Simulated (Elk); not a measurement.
# Density of states of BiSe

```cif
data_structure
_symmetry_space_group_name_H-M 'P 1'
_symmetry_Int_Tables_number 1
_cell_length_a 4.2128
_cell_length_b 4.2128
_cell_length_c 12.9046
_cell_angle_alpha 99.359
_cell_angle_beta 99.359
_cell_angle_gamma 89.802
_cell_volume 222.91
loop_
_atom_site_label
_atom_site_type_symbol
_atom_site_fract_x
_atom_site_fract_y
_atom_site_fract_z
_atom_site_occupancy
Bi1 Bi 0.31453 0.31453 0.13619 1
Bi2 Bi 0.68547 0.68547 0.86381 1
Se1 Se 0.19343 0.19343 0.89732 1
Se2 Se 0.80657 0.80657 0.10268 1
```

The runs use the primitive cell with vectors (2.984, -2.974, 0.000), (2.984, 2.974, 0.000), (-2.963, 0.000, 12.560) Å, to which the k mesh refers.

The conventional cell has a = 5.968 Å, b = 5.947 Å, c = 12.905 Å, α = 90.00°, β = 103.27°, γ = 90.00°. Around Bi (atom 1) lie 5 Se at 2.96 to 3.06 Å. Se (atom 3) has 5 Bi at 2.96 to 3.06 Å as nearest neighbours.

The cell is the one relaxed in the Materials Project (mp-1063764), not relaxed further here; entries there can be hypothetical.

Spin–orbit coupling is left out, though it moves levels of the heavy atoms by tenths of an eV or more.

Method: DFT, PBE, all-electron APW+lo, Dirac cores, scalar-relativistic bands in Elk 11.2.3 with local patches.

The runs use a Γ-centred 7×7×3 k mesh, Fermi–Dirac smearing of 0.0272 eV, R·Kmax = 8 on the mean sphere radius, lmax = 10, no spin polarisation; no run of a second program bears this one out, and levels, gaps and moments can depend on Elk's basis and start.

(1) Which of the resolved shells contributes most within 0.3 eV of the Fermi level?

(2) Tabulate the density of states.

Results:

(1) Bi p, with 40 % of all states there; Se p follows with 12 %.

(2) States per eV and cell, averaged over 0.4 eV, from -11.7 to 6.6 eV, with energies (bin centres) from the Fermi level; empty bins are left out. The partial columns, the largest 5 alone, are parts inside the muffin-tin spheres by angular momentum, or the part between the spheres (interstitial), summed over atoms of an element.
```json
{"E (eV)": "-11.6", "total": "1.03", "interstitial": "0.22", "Se p": "0.04", "Bi p": "0.00", "Bi s": "0.75", "Se d": "0.00"}
{"E (eV)": "-11.2", "total": "3.21", "interstitial": "0.63", "Se p": "0.11", "Bi p": "0.01", "Bi s": "2.28", "Se d": "0.01"}
{"E (eV)": "-10.8", "total": "3.15", "interstitial": "0.55", "Se p": "0.08", "Bi p": "0.01", "Bi s": "2.14", "Se d": "0.01"}
{"E (eV)": "-10.4", "total": "1.56", "interstitial": "0.25", "Se p": "0.04", "Bi p": "0.01", "Bi s": "0.99", "Se d": "0.00"}
{"E (eV)": "-10.1", "total": "0.72", "interstitial": "0.10", "Se p": "0.02", "Bi p": "0.00", "Bi s": "0.43", "Se d": "0.00"}
{"E (eV)": "-9.7", "total": "0.52", "interstitial": "0.06", "Se p": "0.01", "Bi p": "0.00", "Bi s": "0.31", "Se d": "0.00"}
{"E (eV)": "-9.3", "total": "0.18", "interstitial": "0.02", "Se p": "0.00", "Bi p": "0.00", "Bi s": "0.10", "Se d": "0.00"}
{"E (eV)": "-6.2", "total": "0.15", "interstitial": "0.07", "Se p": "0.05", "Bi p": "0.03", "Bi s": "0.00", "Se d": "0.00"}
{"E (eV)": "-5.8", "total": "0.65", "interstitial": "0.30", "Se p": "0.21", "Bi p": "0.13", "Bi s": "0.00", "Se d": "0.00"}
{"E (eV)": "-5.4", "total": "0.96", "interstitial": "0.44", "Se p": "0.32", "Bi p": "0.18", "Bi s": "0.01", "Se d": "0.00"}
{"E (eV)": "-5.0", "total": "1.98", "interstitial": "0.88", "Se p": "0.68", "Bi p": "0.36", "Bi s": "0.01", "Se d": "0.00"}
{"E (eV)": "-4.7", "total": "3.60", "interstitial": "1.57", "Se p": "1.27", "Bi p": "0.67", "Bi s": "0.04", "Se d": "0.01"}
{"E (eV)": "-4.3", "total": "3.48", "interstitial": "1.45", "Se p": "1.28", "Bi p": "0.62", "Bi s": "0.05", "Se d": "0.01"}
{"E (eV)": "-3.9", "total": "3.46", "interstitial": "1.38", "Se p": "1.35", "Bi p": "0.60", "Bi s": "0.05", "Se d": "0.01"}
{"E (eV)": "-3.5", "total": "3.53", "interstitial": "1.37", "Se p": "1.45", "Bi p": "0.55", "Bi s": "0.07", "Se d": "0.01"}
{"E (eV)": "-3.1", "total": "4.12", "interstitial": "1.52", "Se p": "1.83", "Bi p": "0.57", "Bi s": "0.09", "Se d": "0.01"}
{"E (eV)": "-2.7", "total": "3.98", "interstitial": "1.40", "Se p": "1.90", "Bi p": "0.46", "Bi s": "0.11", "Se d": "0.01"}
{"E (eV)": "-2.3", "total": "3.29", "interstitial": "1.09", "Se p": "1.72", "Bi p": "0.24", "Bi s": "0.13", "Se d": "0.01"}
{"E (eV)": "-2.0", "total": "1.70", "interstitial": "0.55", "Se p": "0.93", "Bi p": "0.09", "Bi s": "0.08", "Se d": "0.00"}
{"E (eV)": "-1.6", "total": "0.23", "interstitial": "0.07", "Se p": "0.13", "Bi p": "0.01", "Bi s": "0.01", "Se d": "0.00"}
{"E (eV)": "-1.2", "total": "0.22", "interstitial": "0.11", "Se p": "0.01", "Bi p": "0.09", "Bi s": "0.00", "Se d": "0.00"}
{"E (eV)": "-0.8", "total": "1.75", "interstitial": "0.85", "Se p": "0.10", "Bi p": "0.69", "Bi s": "0.02", "Se d": "0.03"}
{"E (eV)": "-0.4", "total": "2.04", "interstitial": "0.96", "Se p": "0.15", "Bi p": "0.78", "Bi s": "0.02", "Se d": "0.04"}
{"E (eV)": "0.0", "total": "2.01", "interstitial": "0.82", "Se p": "0.22", "Bi p": "0.82", "Bi s": "0.01", "Se d": "0.04"}
{"E (eV)": "0.4", "total": "3.47", "interstitial": "1.37", "Se p": "0.48", "Bi p": "1.37", "Bi s": "0.03", "Se d": "0.08"}
{"E (eV)": "0.7", "total": "3.57", "interstitial": "1.38", "Se p": "0.60", "Bi p": "1.38", "Bi s": "0.02", "Se d": "0.08"}
{"E (eV)": "1.1", "total": "2.75", "interstitial": "1.03", "Se p": "0.54", "Bi p": "1.02", "Bi s": "0.03", "Se d": "0.05"}
{"E (eV)": "1.5", "total": "2.99", "interstitial": "1.12", "Se p": "0.65", "Bi p": "1.04", "Bi s": "0.04", "Se d": "0.05"}
{"E (eV)": "1.9", "total": "2.79", "interstitial": "1.03", "Se p": "0.64", "Bi p": "0.95", "Bi s": "0.04", "Se d": "0.05"}
{"E (eV)": "2.3", "total": "3.06", "interstitial": "1.14", "Se p": "0.72", "Bi p": "1.00", "Bi s": "0.04", "Se d": "0.06"}
{"E (eV)": "2.7", "total": "3.62", "interstitial": "1.43", "Se p": "0.86", "Bi p": "1.09", "Bi s": "0.02", "Se d": "0.09"}
{"E (eV)": "3.1", "total": "2.71", "interstitial": "1.09", "Se p": "0.67", "Bi p": "0.79", "Bi s": "0.01", "Se d": "0.06"}
{"E (eV)": "3.4", "total": "1.15", "interstitial": "0.82", "Se p": "0.10", "Bi p": "0.20", "Bi s": "0.00", "Se d": "0.01"}
{"E (eV)": "3.8", "total": "1.62", "interstitial": "1.31", "Se p": "0.06", "Bi p": "0.18", "Bi s": "0.00", "Se d": "0.03"}
{"E (eV)": "4.2", "total": "1.96", "interstitial": "1.64", "Se p": "0.05", "Bi p": "0.13", "Bi s": "0.01", "Se d": "0.05"}
{"E (eV)": "4.6", "total": "2.94", "interstitial": "2.35", "Se p": "0.14", "Bi p": "0.18", "Bi s": "0.02", "Se d": "0.12"}
{"E (eV)": "5.0", "total": "4.47", "interstitial": "3.35", "Se p": "0.37", "Bi p": "0.25", "Bi s": "0.02", "Se d": "0.23"}
{"E (eV)": "5.4", "total": "3.61", "interstitial": "2.72", "Se p": "0.29", "Bi p": "0.22", "Bi s": "0.01", "Se d": "0.17"}
{"E (eV)": "5.8", "total": "2.60", "interstitial": "2.02", "Se p": "0.10", "Bi p": "0.16", "Bi s": "0.01", "Se d": "0.14"}
{"E (eV)": "6.1", "total": "4.40", "interstitial": "3.50", "Se p": "0.11", "Bi p": "0.23", "Bi s": "0.02", "Se d": "0.23"}
{"E (eV)": "6.5", "total": "4.65", "interstitial": "3.78", "Se p": "0.13", "Bi p": "0.21", "Bi s": "0.03", "Se d": "0.21"}
```

Cost: the Elk run behind this (4 atoms in its input) took 9.1 min (wall time) on one thread of Intel Xeon Platinum 8259CL (Skylake/Cascade Lake). Command: `OMP_NUM_THREADS=1 elk`. The host was shared with other jobs.
